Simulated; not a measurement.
# PtS (P4_2/mmc): notebook

Runs on PtS. Level: RPBE. Tasks: single point.

Everything below comes from runs of the program. Logs are shortened: lines on timing, memory, paths and dates and some standing lists are left out, and cuts for length are marked.

**1. Starting point**

Symmetry: P4_2/mmc, No. 131, tetragonal system. The conventional cell has a = 3.494 Å, b = 3.494 Å, c = 6.116 Å, α = 90.00°, β = 90.00°, γ = 90.00°. Pt (site symmetry mmm) has 4 S at 2.32 Å as nearest neighbours. S (site symmetry -4m2) has 4 Pt at 2.32 Å as nearest neighbours.

The cell comes from a database or a generator and needn't be the stable form of this composition.

**2. Single point, RPBE**

input.yaml

```yaml
crystal:
  lattice:
    - [3.49446173, 0.0, 0.0]
    - [0.0, 3.49446173, 0.0]
    - [0.0, 0.0, 6.11629389]
  atoms:
    - { symbol: Pt, position: [0.0, 0.5, 0.0] }
    - { symbol: Pt, position: [0.5, 0.0, 0.5] }
    - { symbol: S, position: [0.0, 0.0, 0.25] }
    - { symbol: S, position: [0.0, 0.0, 0.75] }
hamiltonian:
  xc: rpbe
  pseudopotentials: { kind: paw }
kpoints:
  mp_grid: { grid: [8, 8, 5] }
scf:
  occupations: { method: gaussian, width: 0.1 }
output:
  forces: true
  stress: true
  eigenvalues: true
```

Potentials or basis: built-in PAW.

Launch:

```
$ dft run input.yaml --threads 2 --pin off --max-ram 5632MiB --backend cpu --events-out ev --progress --plain --runs-dir out
```

What it wrote:

```text
Warning: RAYON_NUM_THREADS=2 ignored (pool sized by the plan → 2); use --threads N
Engine: dft, aarch64-unknown-linux-gnu
Pseudopotentials: kind: paw
Pseudopotential: Pt, paw, valence charge 18, recommended cutoff 420 eV (normal), Pt.paw
Pseudopotential: S, paw, valence charge 6, recommended cutoff 420 eV (normal), S.paw
Functional definition: RPBE
  parameter kappa = 0.804
  parameter beta = 0.06672455060314922
  exchange = rpbe_x(kappa = kappa, mu = beta*pi^2/3)
  correlation = pbe_c(beta = beta)
Crystal: 4 atoms, lattice volume = 74.688 Å³
Basis set: ecut = 420 eV, 1449 PW (Γ), exchange–correlation on 48×48×90 points (8 copies of the dense FFT grid, shifted against one another)
Bands: 29, of which v1, the nominal top of the filled ones, is band 24 counted from 1 (23 counted from 0)
Symmetry: 16 space group operations
Space group: P42/mmc (ITA 131), of the structure as read, at distance tolerance 4.2e-5 Å
k-points: 45 of 320
Non-local potential: Pt, projectors of the file, l = 0: 3, l = 1: 2, l = 2: 2, l = 3: 1
Non-local potential: S, projectors of the file, l = 0: 2, l = 1: 2, l = 2: 2
PAW form: soft (Blöchl's): semilocal exchange-correlation on the pseudo side does not see the compensation charge
PAW frozen core: Pt, regenerated for the run's functional, and the local potential with it (the file was generated under x = pbe(κ = 0.804, μ = 0.2195149727645171), c = pbe(β = 0.06672455060314922))
PAW frozen core: S, regenerated for the run's functional, and the local potential with it (the file was generated under x = pbe(κ = 0.804, μ = 0.2195149727645171), c = pbe(β = 0.06672455060314922))
PAW one-centre angular grid: Pt, 590 points (default); XC on 64 Gauss nodes
PAW one-centre angular grid: S, 110 points (default); XC on 64 Gauss nodes
Initial density: superposition of atomic densities (neutral atoms: chi_scale 0, normalization atom), corrected by the library's trained network
Initial wavefunctions: pseudopotential atomic-orbital guess
Functional: x = rpbe, c = pbe(β = 0.06672455060314922)
SCF iter   1: F=—  HF=-26886.288570 eV  |F-HF|=—  |Δ(HF+E_count)|=         —  Δρ=3.33e-3  dr2=4.31e-3  ethr=1.77e-3  ⟨swp⟩=5.2  Hψ=5414  notcnv=0
preconditioner: auto → none  [insulator: Δε(μ)=0.510 eV  Ē_g=8.859 eV  σ=0.100 eV  W_gap=1.00  n_scr=16 (ndim 8)  ℏωp=24.3 eV  f_vac=0.014  D(μ)=0.00/eV (n_scr^D=0)  ε∞_Penn≈8.5]
SCF iter   2: F=—  HF=-26886.290726 eV  |F-HF|=—  |Δ(HF+E_count)|=   2.16e-3  Δρ=1.87e-3  dr2=1.65e-3  ethr=8.98e-6  ⟨swp⟩=2.0  Hψ=2366  notcnv=0
SCF iter   3: F=—  HF=-26886.291530 eV  |F-HF|=—  |Δ(HF+E_count)|=   8.04e-4  Δρ=1.06e-3  dr2=7.90e-4  ethr=3.43e-6  ⟨swp⟩=2.0  Hψ=1924  notcnv=0
SCF iter   4: F=—  HF=-26886.291733 eV  |F-HF|=—  |Δ(HF+E_count)|=   2.03e-4  Δρ=1.82e-4  dr2=1.25e-5  ethr=1.64e-6  ⟨swp⟩=2.0  Hψ=1879  notcnv=0
SCF iter   5: F=—  HF=-26886.291929 eV  |F-HF|=—  |Δ(HF+E_count)|=   1.96e-4  Δρ=3.84e-5  dr2=6.16e-7  ethr=2.60e-8  ⟨swp⟩=2.0  Hψ=1979  notcnv=0
SCF iter   6: F=-26886.291931 eV  HF=-26886.291931 eV  |F-HF|=1.86e-7  |Δ(HF+E_count)|=   2.08e-6  Δρ=1.33e-5  dr2=5.30e-8  ethr=2.08e-10  ⟨swp⟩=8.6  Hψ=5910  notcnv=0
SCF 1 converged in 6 iterations: F = -26886.291931 eV  dr2 = 5.30e-8
SCF converged after 6 iterations
Free energy (F): -26886.291931 eV
Harris-Foulkes:  -26886.291931 eV  (|F-HF|=1.86e-7)
Internal energy: -26886.291929 eV  (E = F + TS)
E sigma→0 (E₀):  -26886.291930 eV
Entropy (-TS):   -0.000002 eV (-0.000 meV/atom)
Fermi energy:    12.593916 eV
--- Per-component energies (eV) ---
  E_band       = -581.178281
  E_kinetic    = 1495.238244
  E_local      = -4866.410575  (includes V_loc(G=0)·N_el)
  E_nonlocal   = 452.960930
  E_hartree    = 1852.751102
  E_xc         = -720.124174
  E_vxc        = -782.159802  (∫ρ·V_xc dr)
  E_paw        = -20143.003174  (= ΣΔE_a)
  E_vpaw       = -586.314717  (= ΣTr[D̂ρ^β])
  E_aug_tail   = 0.000398  (compensation charges beyond the density's cutoff)
  E_ewald      = -4957.556901
  E_core_change = -0.147779  (= ΣΔE_core)
  E_smearing   = -0.000002  (= −TS)
  E_closure    = 0.000000  (closes the sum)
  Σ components = -26886.291931   (vs F -26886.291931, Δ=0.00e0)
--- Forces (eV/Å), atoms counted from 1 ---
  atom   1  Pt     0.00000000     0.00000000     0.00000000
  atom   2  Pt    -0.00000000    -0.00000000     0.00000000
  atom   3  S      0.00000000     0.00000000     0.00000000
  atom   4  S      0.00000000     0.00000000    -0.00000000
  max |Σ_I F_I| component: 1.67e-16 eV/Å
--- Stress (GPa, compression-positive) ---
        5.429921       0.000000       0.000000
        0.000000       5.429921       0.000000
        0.000000       0.000000       5.474662
  P = ⅓ Tr σ = 5.4448 GPa (54.448 kbar)
--- Band table (eV; the first three rows and the last of 45) ---
  k-point 0: bands = ["-85.7247", "-85.7246", "-40.3070", "-40.3070", "-40.2219", "-40.2122", "-39.4520", "-39.4520", "-3.0454", "-0.9028", "3.5766", "6.1186", "6.1186", "8.1333", "9.0653", "9.4963", "9.6185", "9.6185", "10.2020", "10.2020", "10.2373", "10.4855", "10.5428", "10.8903", "15.7759", "15.7759", "16.0682", "17.7273", "19.4010"]
  k-point 1: bands = ["-85.7247", "-85.7246", "-40.3070", "-40.3070", "-40.2209", "-40.2131", "-39.4520", "-39.4520", "-2.9059", "-1.2325", "4.1092", "6.1401", "6.1401", "7.8109", "9.1501", "9.1523", "9.1523", "9.3995", "10.2651", "10.3659", "10.5122", "10.6344", "10.8881", "10.8881", "15.1458", "15.1458", "16.6060", "17.9444", "19.3213"]
  k-point 2: bands = ["-85.7247", "-85.7246", "-40.3070", "-40.3070", "-40.2185", "-40.2156", "-39.4520", "-39.4520", "-2.5025", "-1.8923", "5.3412", "6.1771", "6.1771", "6.7483", "8.7817", "8.7817", "9.3365", "9.3859", "10.1566", "10.2430", "10.3393", "10.4336", "11.8085", "11.8085", "14.0953", "14.0953", "17.6575", "18.2927", "18.9350"]
  k-point 44: bands = ["-85.7241", "-85.7241", "-40.3279", "-40.3262", "-40.2135", "-40.2135", "-39.4643", "-39.4636", "-1.2895", "-1.2372", "5.8496", "5.8496", "6.5329", "6.7536", "6.9482", "6.9482", "9.3382", "9.7684", "9.9987", "9.9987", "11.1080", "11.1080", "12.1682", "12.1682", "13.6263", "14.5844", "15.2100", "16.4549", "18.2898"]
```

It took 2.4 s on 2 threads of Arm Neoverse V2, shared host; peak memory 0.36 GiB.

Results:

```
Free energy            : -26886.2919 eV
Pressure               : 5.4 GPa
Band gap on the k mesh : 0.49 eV, direct
```

Caveat: odd divisions of the mesh miss points on the zone boundary, where band edges often lie, so the gap on the mesh can be too wide; spin-orbit coupling is left out, which moves the levels of the heavy elements; the PAW data sets come from PBE, with cores solved anew for the run's functional, which leaves a small shift of forces and pressure. A k mesh can miss the band edges.

**3. Single point, RPBE**

input.yaml, as its differences from that of step 2:

```diff
@@ -16,3 +16,3 @@
 scf:
-  occupations: { method: gaussian, width: 0.1 }
+  occupations: { method: gaussian, width: 0.05 }
 output:
```

Potentials or basis: built-in PAW.

Launch:

```
$ dft run input.yaml --threads 2 --pin off --max-ram 5632MiB --backend cpu --events-out ev --progress --plain --runs-dir out
```

Run time: 2.5 s. Hardware: 2 threads of Arm Neoverse V2, shared host; peak memory 0.37 GiB.

It converged, with:

```yaml
Free_energy: -26886.2919 eV
Pressure: 5.4 GPa
Band_gap_on_the_k_mesh: 0.49 eV, direct
```

Levels at points of the mesh, in eV from the valence-band top:
| k point | band 22 | band 23 | band 24 | band 25 | band 26 | band 27 |
| --- | --- | --- | --- | --- | --- | --- |
| (0.00, 0.00, 0.00) | -1.85 | -1.79 | -1.44 | 3.44 | 3.44 | 3.73 |
| (0.00, -0.50, 0.00) | -0.92 | -0.43 | -0.34 | 1.49 | 2.65 | 2.82 |
| (-0.50, -0.50, 0.00) | -1.86 | 0.00 | 0.00 | 0.49 | 1.47 | 4.27 |

Caveat: odd divisions of the mesh miss points on the zone boundary, where band edges often lie, so the gap on the mesh can be too wide; spin-orbit coupling is left out, which moves the levels of the heavy elements; the PAW data sets come from PBE, with cores solved anew for the run's functional, which leaves a small shift of forces and pressure.
